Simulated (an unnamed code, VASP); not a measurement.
**Fe in VASP and in the unnamed code**

The input INCAR:

```
  PREC = Accurate
  ENCUT = 520
  EDIFF = 1E-7
  ISMEAR = 0
  SIGMA = 0.15
  LREAL = False
  LASPH = True
  NELM = 100
  ALGO = Fast
  ISIF = 2
  LWAVE = False
  LCHARG = True
  GGA = PS
  LELF = True
  LVHAR = True
  NBANDS = 15
```

The input KPOINTS:

```
Automatic mesh
0
Gamma
  30 30 16
```

File POSCAR:

```
Fe
1.0
    2.4291775515      0.0000000000      0.0000000000
   -1.2145887758      2.1037294698      0.0000000000
    0.0000000000      0.0000000000      3.8408855688
Fe
2
Direct
    0.3333333333      0.6666666667      0.2500000000
    0.6666666667      0.3333333333      0.7500000000
```

Input for the unnamed code:

```yaml
crystal:
  lattice:
    - [2.4291775515, 0.0, 0.0]
    - [-1.2145887758, 2.1037294698, 0.0]
    - [0.0, 0.0, 3.8408855688]
  atoms:
    - { symbol: Fe, position: [0.3333333333, 0.6666666667, 0.25] }
    - { symbol: Fe, position: [0.6666666667, 0.3333333333, 0.75] }
basis:
  ecutwfc: 420
kpoints:
  mp_grid: { grid: [30, 30, 16] }
hamiltonian:
  xc: pbesol
scf:
  occupations: { method: gaussian, width: 0.15 }
output:
  forces: true
  stress: true
  eigenvalues: true
```

This isn't the form of Fe at room conditions, which is bcc.

Alike in both runs: task single point; functional PBEsol; k mesh 30 × 30 × 16; occupations gaussian, width 0.15 eV; no spin polarisation.

|  | VASP | unnamed code |
| --- | --- | --- |
| version | VASP 6.6.1 | unnamed code |
| potentials or method | VASP PAW PBE potentials, release 64 (Fe) | scalar-relativistic, plane waves, PAW |
| plane-wave cutoff (eV) | 520 | 420 |
| valence electrons in the cell | 16 | 32 |

```tsv
	VASP	unnamed code	unnamed code less VASP
gap on the k mesh at the Fermi level (eV)	none	none	-
pressure (GPa)	-0.4	0.0	+0.49
largest component of the traceless stress (GPa)	0.09	0.06	-0.035
```

A gap of «none» marks a metal or a gap that the smearing closes. The two sets of potentials don't hold the same shells in valence.

Caveats: the PAW data sets were made with another functional, which shifts forces and pressure a little (VASP); the run has no spin polarisation. Spin polarisation is off, so any magnetic state and its effect on volume and gap are missing.
